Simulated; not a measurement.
BaBiO3 — 209Bi nuclear quadrupole resonance

Cell: an entry of the Crystallography Open Database (COD), its atoms then relaxed with PBE in this cell.

Space group C2/m (No. 12); a = 10.6206, b = 6.1322, c = 6.1851 Å, β = 125.39°.

| site | Wyckoff | site symmetry | x | y | z |
| --- | --- | --- | --- | --- | --- |
| Ba | 4i | m | 0.2493 | 0.0000 | 0.7411 |
| Bi3 | 2a | 2/m | 0.0000 | 0.0000 | 0.0000 |
| Bi4 | 2d | 2/m | 0.5000 | 0.0000 | 0.5000 |
| O5 | 4i | m | 0.2593 | 0.0000 | 0.1786 |
| O7 | 8j | 1 | 0.4550 | 0.7564 | 0.6949 |

One atom of each set is listed; the run and its k-mesh use a cell of 10 atoms with edges of 6.13, 6.13, 6.19 Å.

Computed with an electronic-structure code: DFT, PBE, plane waves and PAW, scalar-relativistic, 420 eV cutoff, Γ-centred 9×9×9 k-points, Fermi–Dirac smearing 0.05 eV.

209Bi: I = 9/2, Q = -516.0 mb (year-2017 value). Static lattice, zero field.

Task: At which frequencies do the 209Bi NQR lines lie?

Result: For I = 9/2 and η = 0 the lines are |C_Q|/24 times 1, 2, 3 and 4; η shifts the lowest up most. At large η the states mix, and weaker lines appear at sums of the main ones; lines under 5 % of the strongest are left out.

```json
{"site": "Bi3", "atoms": "1", "V_zz (10²¹ V/m²)": "-1.86", "C_Q (MHz)": "23.3", "η": "0.26", "line frequencies (MHz)": "1.42, 1.83, 2.87, 3.25, 3.86"}
{"site": "Bi4", "atoms": "1", "V_zz (10²¹ V/m²)": "-1.62", "C_Q (MHz)": "20.2", "η": "0.03", "line frequencies (MHz)": "0.846, 1.68, 2.52, 3.36"}
```

At this cell the principal stresses reach 5 GPa in size with PBE, which can matter for small gradients. Spin–orbit coupling is left out, which by the program's warning shifts gradients at and beside heavy atoms such as Bi by some per cent, and by up to a factor of two. Newer work puts Q(²⁰⁹Bi) near −420 mb, which would lower these couplings by about a fifth. With a gap of 0.18 eV under a smearing of 0.05 eV the band edges are partly filled, so small gradients can hang on the smearing and the k-mesh.

The relaxation (8 steps) took 87 s of wall time (5.6 min of CPU time) and 1.8 GiB at its peak, on 4 threads of Intel Xeon 6975P-C (Granite Rapids) (x86_64; 48 cores open to the job, memory cap 10.0 GiB, no GPU), a shared host with a load of 0.3 a core.
